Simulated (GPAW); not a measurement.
Runs of GPAW 26.7.0 on MgS (Niningerite). The structure is cubic, space group Fm-3m (No. 225). Conventional cell: a = 5.203 Å, b = 5.203 Å, c = 5.203 Å, α = 90.00°, β = 90.00°, γ = 90.00°. Around S (site symmetry m-3m) lie 6 Mg at 2.60 Å. Mg (site symmetry m-3m) has 6 S at 2.60 Å as nearest neighbours. 

```tsv
level	cell	target pressure	gap on the mesh (eV)	pressure (GPa)	relaxed volume (Å³/atom)
PBEsol+D4	relaxed	-	2.91	0.1	17.07
PBEsol	relaxed to 5 GPa	5 GPa	(c)	5.0	-
PBEsol+D3(BJ)	relaxed	-	2.95	0.2	(b)
PBEsol	relaxed to 10 GPa	10 GPa	3.07	9.9	-
PBEsol	relaxed	-	(a)	0.0	17.40
```

Alike in all rows: task relaxation of cell and atoms; potentials or basis PAW data sets generated in the run's folder for this functional, pw; no spin polarisation; k mesh 9 × 9 × 9; cutoff (eV) 800; smearing fermi-dirac 0.05 eV.

Task: Fill in the values left out.

Result: (a) 2.87; (b) 16.74; (c) 2.98.

Caveats: the real-space grid changes only in steps as the cell moves; an odd mesh through Γ misses points on the zone boundary, where band edges often lie.

Cost: 5 timed runs behind this (inputs of 2 atoms) took 24 to 98 s of wall time each (median 34 s), on one thread of Intel Xeon 6975P-C (Granite Rapids) or Intel Xeon Platinum 8488C (Sapphire Rapids). The hosts were shared with other jobs.
